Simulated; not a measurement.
**Cr₂B**

Level of theory: DFT, PBE with spin–orbit coupling, two-component spinors; plane waves to 420 eV with PAW datasets, 8×8×8 k-mesh, Gaussian smearing of 0.05 eV. The datasets are the program's generated set soft_2.

```
CELL_PARAMETERS angstrom
-2.56644 2.56644 2.13916
2.56644 -2.56644 2.13916
2.56644 2.56644 -2.13916
ATOMIC_POSITIONS crystal
Cr 0.66601 0.16601 0.83203
Cr 0.16601 0.33399 0.50000
Cr 0.33399 0.83399 0.16797
Cr 0.83399 0.66601 0.50000
B 0.25000 0.25000 0.00000
B 0.75000 0.75000 0.00000
```

The chain of runs began from a cell as deposited in COD, expanded in volume.

Magnetic state: non-magnetic, site spin moments none.

Question: Which orbitals carry the states at the Fermi level, and how many states are there?

Answer: Within 0.1 eV of it: Cr 3d 94 % (shares among the projected shells). The density of states at the Fermi level is about 5.4 states/eV per cell, averaged over 0.3 eV.

Density of states (tetrahedra, averaged over 0.3 eV; states/eV per cell of 6 atoms; energy in eV from the Fermi level):

| E (eV) | DOS |
| --- | --- |
| -7.60 | 0.6 |
| -7.30 | 0.6 |
| -7.00 | 0.6 |
| -6.70 | 0.9 |
| -6.40 | 0.9 |
| -6.10 | 1.1 |
| -5.80 | 1.5 |
| -5.50 | 1.8 |
| -5.20 | 2.7 |
| -4.90 | 2.3 |
| -4.60 | 2.5 |
| -4.30 | 2.6 |
| -4.00 | 2.8 |
| -3.70 | 3.8 |
| -3.40 | 3.8 |
| -3.10 | 3.8 |
| -2.80 | 7.0 |
| -2.50 | 12.1 |
| -2.20 | 8.5 |
| -1.90 | 6.0 |
| -1.60 | 4.9 |
| -1.30 | 3.0 |
| -1.00 | 3.9 |
| -0.70 | 4.3 |
| -0.40 | 3.5 |
| -0.10 | 5.6 |
| 0.20 | 5.1 |
| 0.50 | 5.3 |
| 0.80 | 5.0 |
| 1.10 | 8.9 |
| 1.40 | 8.6 |
| 1.70 | 7.6 |
| 2.00 | 5.9 |
| 2.30 | 5.1 |
| 2.60 | 3.8 |
| 2.90 | 2.2 |
| 3.20 | 1.9 |
| 3.50 | 2.4 |
| 3.80 | 2.7 |
| 4.10 | 1.1 |
| 4.40 | 1.1 |
| 4.70 | 2.1 |
| 5.00 | 2.3 |
| 5.30 | 1.1 |
| 5.60 | 0.3 |
| 5.90 | 0.3 |

The starting moments died out; a magnetic state reached from other starts isn't excluded.

Timing: the run behind this (6 atoms in its input, 3 SCF iterations) took 3 min on 4 threads of Arm Neoverse V2, with a peak memory of 1.5 GiB. Launch command: `dft run input.yaml --threads 4 --pin off --max-ram 7168MiB --backend cpu --events-out ev --progress --plain --runs-dir out`. The host was shared with other jobs. The program was a development build.
